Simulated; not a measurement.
**Ba3Ca2Si2N6: field gradients at two levels of theory**

Cell: a Materials Project structure (computed, not necessarily an observed phase), atoms as given.

```cif
data_Ba3Ca2Si2N6
_symmetry_space_group_name_H-M 'C2/c'
_symmetry_Int_Tables_number 15
_cell_length_a 10.1488
_cell_length_b 6.8840
_cell_length_c 13.4410
_cell_angle_alpha 90.000
_cell_angle_beta 101.890
_cell_angle_gamma 90.000
loop_
_atom_site_label
_atom_site_type_symbol
_atom_site_symmetry_multiplicity
_atom_site_Wyckoff_symbol
_atom_site_fract_x
_atom_site_fract_y
_atom_site_fract_z
Ba1 Ba 4 e 0.5000 0.0966 0.2500
Ba3 Ba 8 f 0.5594 0.7619 0.4927
Ca Ca 8 f 0.1514 0.0612 0.2185
Si Si 8 f 0.7792 0.8514 0.0795
N15 N 8 f 0.9368 0.9536 0.1301
N19 N 8 f 0.2873 0.0906 0.0540
N23 N 8 f 0.6677 0.8979 0.1607
```

One atom of each set is listed; the run and its k-mesh use a cell of 26 atoms with edges of 6.13, 6.13, 13.44 Å.

First run. Computed with an electronic-structure code: DFT, PBE, plane waves and PAW, scalar-relativistic, 420 eV cutoff, Γ-centred 5×5×2 k-points, Fermi–Dirac smearing 0.02 eV.

```json
{"site": "Ba1", "V_zz (10²¹ V/m²)": "6.66", "η": "0.35"}
{"site": "Ba3", "V_zz (10²¹ V/m²)": "11.12", "η": "0.94"}
{"site": "Ca", "V_zz (10²¹ V/m²)": "5.21", "η": "0.42"}
{"site": "Si", "V_zz (10²¹ V/m²)": "2.87", "η": "0.40"}
{"site": "N15", "V_zz (10²¹ V/m²)": "-1.46", "η": "0.10"}
{"site": "N19", "V_zz (10²¹ V/m²)": "1.55", "η": "0.95"}
{"site": "N23", "V_zz (10²¹ V/m²)": "1.46", "η": "0.79"}
```

Second run. The same atoms and settings, except that the functional is r2SCAN and the cutoff is 500 eV.

(1) What does the second run give?

Results:

(1) 

```tsv
site	V_zz	η	change of V_zz
Ba1	6.58	0.35	-0.08
Ba3	11.37	0.96	+0.25
Ca	5.31	0.43	+0.10
Si	2.90	0.42	+0.03
N15	-1.60	0.11	-0.14
N19	1.58	0.99	+0.03
N23	1.58	0.78	+0.12
```

The largest change of V_zz is on Ba3, from 11.12 to 11.37. In per cent, |V_zz| changes by -1 to +2 on Ba, +2 on Ca, +1 on Si, +3 to +10 on N (all sites that start above 0.5).

Without spin–orbit coupling (the program notes it for Ba) the gradients can shift by some per cent, and by up to a factor of two, as the program warns.
For the second run: The largest force is 0.3 eV/Å, so the atoms aren't at the calculated equilibrium and relaxing them would move these values.

Time and hardware: of two timed runs behind this (inputs of 26 atoms), the shorter took 52 s of wall time and the longer 91 s, on one thread of Intel Xeon 6975P-C (Granite Rapids). Launch command: `dft run input.yaml --threads 1 --pin off --max-ram 2560MiB --backend cpu --events-out ev --progress --plain --runs-dir out`. The hosts were shared, so the times are rough. The program was a development build.
